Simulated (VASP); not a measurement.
Here is a VASP 6.6.1 calculation.

INCAR

```
ALGO = Normal
EDIFF = 1E-6
ENCUT = 520
GGA = PE
ISIF = 2
ISMEAR = 0
LASPH = T
LCHARG = T
LELF = T
LREAL = F
LVHAR = T
LWAVE = F
NBANDS = 22
NELM = 100
PREC = Accurate
SIGMA = 0.1
```

KPOINTS

```
k-points
0
Gamma
  6 6 6
```

File POSCAR:

```
NaHg2
1.0
    5.1057390000      0.0000000000      0.0000000000
   -2.5528700000      4.4217000000      0.0000000000
    0.0000000000      0.0000000000      3.2599890000
Na Hg
1 2
Direct
    0.0000000000      0.0000000000      0.0000000000
    0.6666670000      0.3333330000      0.5000000000
    0.3333330000      0.6666670000      0.5000000000
```

Potentials or basis: VASP PAW PBE potentials, release 64 (Na_pv, Hg).

Run with:

```bash
$ cat potpaw_PBE.64/Na_pv/POTCAR potpaw_PBE.64/Hg/POTCAR > POTCAR
$ mpirun -np 1 vasp_std > vasp.out
```

Q: Estimate the pressure.

A: 1.5 GPa.

Q: What does it give for the band gap on the k mesh?

A: None (metal or under the smearing width).

Stress tensor (GPa, compression positive):
```
2.09 0.00 0.00
0.00 2.09 0.00
0.00 0.00 0.46
```

Spin-orbit coupling is left out, which matters for the levels of Hg.

Time and hardware: the PBE single point behind this (3 atoms in its input) took 27 s (wall time) on one MPI rank of AMD EPYC 7R13 (Zen 3). The host was shared with other jobs, which can slow a run.
